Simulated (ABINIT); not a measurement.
# MnI2 (P-3m1) in ABINIT: settings compared

One crystal, MnI2, is run at these levels: PBE+U, LDA+U; tasks: single point.

All numbers are computed with ABINIT 10.8.3 (patched build); they aren't measurements. Logs are shortened: lines on timing, memory, paths and dates and some standing lists are left out, and cuts for length are marked. The log counts tension as positive stress, the text compression.

**1. The crystal as given**

It takes space group P-3m1 (No. 164, trigonal). The conventional cell has a = 4.160 Å, b = 4.160 Å, c = 6.820 Å, α = 90.00°, β = 90.00°, γ = 120.00°. Mn (site symmetry -3m) has 6 I at 2.95 Å as nearest neighbours. I (site symmetry 3m) has 3 Mn at 2.95 Å as nearest neighbours.

**2. Single point, PBE+U, collinear spin, ferromagnetic start**

Input file run.abi:

```
pp_dirpath "./"
pseudos "Mn.GGA_PBE-JTH.xml, I.GGA_PBE-JTH.xml"

acell 3*1.0 Angstrom
rprim
     4.1600013200     0.0000000000     0.0000000000
    -2.0800006600     3.6026668200     0.0000000000
     0.0000000000     0.0000000000     6.8199991000
ntypat 2
znucl 25 53
natom 3
typat 1 2 2
xcart
     0.0000000000     0.0000000000     0.0000000000
    -0.0000000004     4.5387024056     3.2219826173
     3.9306315868     2.2693512025     9.6659478519

ecut 26.0
pawecutdg 48.0
pawxcdev 0

kptopt 1
ngkpt 5 5 3
nshiftk 1
shiftk 0.0 0.0 0.0

ixc 11

nband 20
occopt 7
tsmear 0.00183747

nsppol 2
spinat
     0.0000000000     0.0000000000     5.0000000000
     0.0000000000     0.0000000000     0.0000000000
     0.0000000000     0.0000000000     0.0000000000

usepawu 1
lpawu 2 -1
upawu 4.0 0.0 eV
jpawu 0.0 0.0 eV

nstep 100
tolvrs 1.0e-9

iomode 3
prtwf 0
prtden 0
prteig 0
prtebands 0
enunit 2
```

Potentials or basis: JTH PAW PBE v2.0.

On the command line:

```sh
abinit run.abi > log 2>&1
```

run.abo:

```text
.Version 10.8.3 of ABINIT
 Symmetries : space group P-3 m 1 (#164); Bravais hP (primitive hexag.)
================================================================================
 Values of the parameters that define the memory need of the present run
     intxc =       0    ionmov =       0      iscf =      17    lmnmax =      18
     lnmax =       6     mgfft =      60  mpssoang =       3    mqgrid =    4020
     natom =       3  nloc_mem =       2    nspden =       2   nspinor =       1
    nsppol =       2      nsym =      12    n1xccc =       1    ntypat =       2
    occopt =       7   xclevel =       2
       mpw =        4385          nfft =       96000          nkpt =          12
 PAW method is used; the additional fine FFT grid is defined by:
   mgfftf=        90    nfftf =    225000
================================================================================
================================================================================

--------------------------------------------------------------------------------
------------- Echo of variables that govern the present computation ------------
--------------------------------------------------------------------------------
 -outvars: echo values of preprocessed input variables --------
            acell      1.8897261259E+00  1.8897261259E+00  1.8897261259E+00 Bohr
              amu      5.49380500E+01  1.26904470E+02
             ecut      2.60000000E+01 Hartree
           enunit           2
              ixc          11
         kptrlatt        5    0    0      0    5    0      0    0    3
          kptrlen      3.86637914E+01
            lpawu           2      -1
            natom           3
            nband          20
            ngfft          40      40      60
          ngfftdg          50      50      90
             nkpt          12
           nspden           2
           nsppol           2
            nstep         100
             nsym          12
           ntypat           2
           occopt           7
        pawecutdg      4.80000000E+01 Hartree
         pawxcdev           0
           prtden           0
        prtebands           0
           prteig           0
            prtwf           0
            rprim      4.1600013200E+00  0.0000000000E+00  0.0000000000E+00
                      -2.0800006600E+00  3.6026668200E+00  0.0000000000E+00
                       0.0000000000E+00  0.0000000000E+00  6.8199991000E+00
          spgroup         164
           spinat      0.0000000000E+00  0.0000000000E+00  5.0000000000E+00
                       0.0000000000E+00  0.0000000000E+00  0.0000000000E+00
                       0.0000000000E+00  0.0000000000E+00  0.0000000000E+00
           tolvrs      1.00000000E-09
           tsmear      1.83747000E-03 Hartree
            typat      1  2  2
[... 223 lines left out ...]
 kpt#   1, nband= 20, wtk=  0.01333, kpt=  0.0000  0.0000  0.0000 (reduced coord)
  -2.91566   -1.77079   -1.77079   -1.77049   -0.56618   -0.54067   -0.25246   -0.15338
  -0.15338   -0.12453   -0.12453   -0.12230    0.00577    0.00738    0.00738    0.03075
   0.03175    0.03175    0.06332    0.15330
      occupation numbers for kpt#   1
   1.00000    1.00000    1.00000    1.00000    1.00000    1.00000    1.00000    1.00000
   1.00000    1.00000    1.00000    1.00000    0.00000    0.00000    0.00000    0.00000
   0.00000    0.00000    0.00000    0.00000
 prteigrs : prtvol=0 or 1, do not print more k-points.

 Fermi (or HOMO) energy (eV) =  -1.04230   Average Vxc (eV)=  -8.56606
 Eigenvalues (   eV  ) for nkpt=  12  k points, SPIN UP:
 kpt#   1, nband= 20, wtk=  0.01333, kpt=  0.0000  0.0000  0.0000 (reduced coord)
 -84.35998  -53.11186  -53.11186  -53.10582  -15.49071  -14.76269   -7.64050   -7.37852
  -7.37852   -6.93441   -6.93441   -6.35107   -3.46346   -3.46346   -3.39408   -3.13369
  -3.13369    0.02266    1.37035    3.45968
 prteigrs : prtvol=0 or 1, do not print more k-points.

 Eigenvalues (   eV  ) for nkpt=  12  k points, SPIN DOWN:
 kpt#   1, nband= 20, wtk=  0.01333, kpt=  0.0000  0.0000  0.0000 (reduced coord)
 -79.33908  -48.18556  -48.18556  -48.17757  -15.40651  -14.71237   -6.86978   -4.17376
  -4.17376   -3.38867   -3.38867   -3.32794    0.15714    0.20077    0.20077    0.83688
   0.86387    0.86387    1.72311    4.17146
 prteigrs : prtvol=0 or 1, do not print more k-points.

--- !EnergyTerms
iteration_state     : {dtset: 1, }
comment             : Components of total free energy in Hartree
kinetic             :  1.93537076669373E+01
hartree             :  4.87295587055234E+01
xc                  : -1.21557680517211E+01
Ewald energy        : -6.24176457501634E+01
psp_core            :  8.24510836624454E+00
local_psp           : -1.19412607178058E+02
PAW spherical_terms : -1.04940265091417E+01
internal            : -1.28151672750379E+02
'-kT*entropy'       : -5.22204328233086E-18
total_energy        : -1.28151672750379E+02
total_energy_eV     : -3.48718466527912E+03
...

--- !EnergyTermsDC
iteration_state     : {dtset: 1, }
comment             : '"Double-counting" decomposition of free energy'
band_energy         : -2.28214624975559E+01
Ewald energy        : -6.24176457501634E+01
psp_core            :  8.24510836624454E+00
xc_dc               : -4.85708503039987E+01
PAW spherical_terms : -2.58682177426532E+00
internal            : -1.28151671959739E+02
'-kT*entropy'       : -5.22204328233086E-18
total_energy_dc     : -1.28151671959739E+02
total_energy_dc_eV  : -3.48718464376471E+03
...

--- !EnergyTermsWithPAWCore
iteration_state     : {dtset: 1, }
comment             : 'Components of total free energy, including PAW core contributions'
Total energy        : -1.53915467710383E+04
Total energy DC     : -1.53915467702477E+04
Total energy (eV)   : -4.18825324109806E+05
Total energy DC (eV): -4.18825324088291E+05
...

 Cartesian components of stress tensor (hartree/bohr^3)
  sigma(1 1)= -3.25620024E-05  sigma(3 2)=  0.00000000E+00
  sigma(2 2)= -3.25619833E-05  sigma(3 1)=  0.00000000E+00
  sigma(3 3)= -2.53690012E-05  sigma(2 1)=  0.00000000E+00

-Cartesian components of stress tensor (GPa)         [Pressure=  8.8747E-01 GPa]
- sigma(1 1)= -9.58007187E-01  sigma(3 2)=  0.00000000E+00
- sigma(2 2)= -9.58006622E-01  sigma(3 1)=  0.00000000E+00
- sigma(3 3)= -7.46381783E-01  sigma(2 1)=  0.00000000E+00

== END DATASET(S) ==============================================================
================================================================================

 -outvars: echo values of variables after computation  --------
            acell      1.8897261259E+00  1.8897261259E+00  1.8897261259E+00 Bohr
           etotal     -1.2815167196E+02
            fcart      1.4614215754E-27  8.4375214065E-28 -2.8912057933E-19
                       5.8456863017E-27  1.3500034250E-26 -3.2429331239E-03
                      -7.3071078772E-27 -1.4343786391E-26  3.2429331239E-03
            rprim      4.1600013200E+00  0.0000000000E+00  0.0000000000E+00
                      -2.0800006600E+00  3.6026668200E+00  0.0000000000E+00
                       0.0000000000E+00  0.0000000000E+00  6.8199991000E+00
           strten     -3.2562002429E-05 -3.2561983258E-05 -2.5369001172E-05
                       0.0000000000E+00  0.0000000000E+00  0.0000000000E+00
           xangst      0.0000000000E+00  0.0000000000E+00  0.0000000000E+00
                       5.4154536353E-16  2.4017778800E+00  1.7049997762E+00
                       2.0800006600E+00  1.2008889400E+00  5.1149993238E+00
             xred      0.0000000000E+00  0.0000000000E+00  0.0000000000E+00
                       3.3333333333E-01  6.6666666667E-01  2.5000000017E-01
                       6.6666666667E-01  3.3333333333E-01  7.4999999983E-01
 Calculation completed.
```

It took 4.7 min on 1 thread of Intel Xeon at 2.50GHz (Skylake/Cascade Lake), shared host; peak memory 0.26 GiB.

What came out:

| Property | Result |
| --- | --- |
| Free energy | -3487.1846 eV |
| Pressure | 0.9 GPa |
| Largest force | 0.167 eV/Å |
| Band gap on the k mesh | 2.61 eV, indirect (least direct gap 2.73 eV) |
| Net moment | 5.00 μB per cell |
| Site moments | Mn +4.47; I +0.04 μB |
| Valence electrons inside the program's atomic spheres | Mn 12.92; I 4.01 |

Forces on the atoms (eV/Å):
```
Mn   0.000  0.000  0.000
I    0.000  0.000 -0.167
I    0.000  0.000  0.167
```

Stress tensor (GPa, compression positive):
```
0.96 0.00 0.00
0.00 0.96 0.00
0.00 0.00 0.75
```

Eigenvalues of the final occupation matrices:
```csv
site,spin,trace,eigenvalues
atom 1,1,4.57,0.91 0.91 0.91 0.93 0.93
atom 1,2,0.14,0.01 0.01 0.01 0.06 0.06
```

Caveat: spin-orbit coupling is left out, which moves the levels of the heavy elements; an odd mesh through Γ misses points on the zone boundary, where band edges often lie; the cell's inner coordinates are idealised or old, which leaves forces on the atoms; this functional lacks dispersion, which binds the layers, so the pressure and a relaxed spacing across them are unreliable.

[end of part 1 of 2]
